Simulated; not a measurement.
ZrTiN2:

```
Zr Ti N
1.0
     1.57391    0.90870    5.11815
    -1.57391    0.90870    5.11815
     0.00000   -1.81740    5.11815
Zr Ti N
1 1 2
Direct
  0.50000 0.50000 0.50000
  0.00000 0.00000 0.00000
  0.25633 0.25633 0.25633
  0.74367 0.74367 0.74367
```

The cell comes from a database or a generator and needn't be the stable form of this composition.

```yaml
Program: an electronic-structure code
Task: relaxation of cell and atoms
Functional: PBEsol
Potentials_or_basis: all-electron LAPW, scalar-relativistic
Basis_error_allowed: 0.002 eV/atom
k_mesh: 10 × 10 × 10
Occupations: fermi-dirac, width 0.05 eV
Spin: no spin polarisation
```

At the start: volume 10.98 Å³/atom.

Task: Where does the relaxation end?

Result: Over 6 steps the energy falls by 14.7 meV/atom and the volume is 10.55 Å³/atom (-3.9 %); space group R-3m (No. 166, to 0.05 Å).

The path:
```csv
step,energy change (eV),largest force (eV/Å),volume (Å³)
1,0.0000,0.2013,43.92
2,-0.0509,0.2387,41.75
3,-0.0585,0.0324,42.27
4,-0.0587,0.0257,42.25
5,-0.0588,0.0008,42.21
6,-0.0588,0.0007,42.21
```

Final structure:
```
Zr Ti N
1.0
     1.55196    0.89602    5.05844
    -1.55196    0.89602    5.05844
     0.00000   -1.79205    5.05844
Zr Ti N
1 1 2
Direct
  0.50000 0.50000 0.50000
  0.00000 0.00000 0.00000
  0.25589 0.25589 0.25589
  0.74411 0.74411 0.74411
```

Time and hardware: the PBEsol cell relaxation behind this (4 atoms in its input) needed 2.1 min of wall time on 2 threads of Arm Neoverse V1, with a peak memory of 0.78 GiB. Launch command: `dft run input.yaml --threads 2 --pin off --max-ram 8192MiB --backend cpu --events-out ev --progress --plain --runs-dir out`. The host was shared, so the time is rough. The program was a development build.
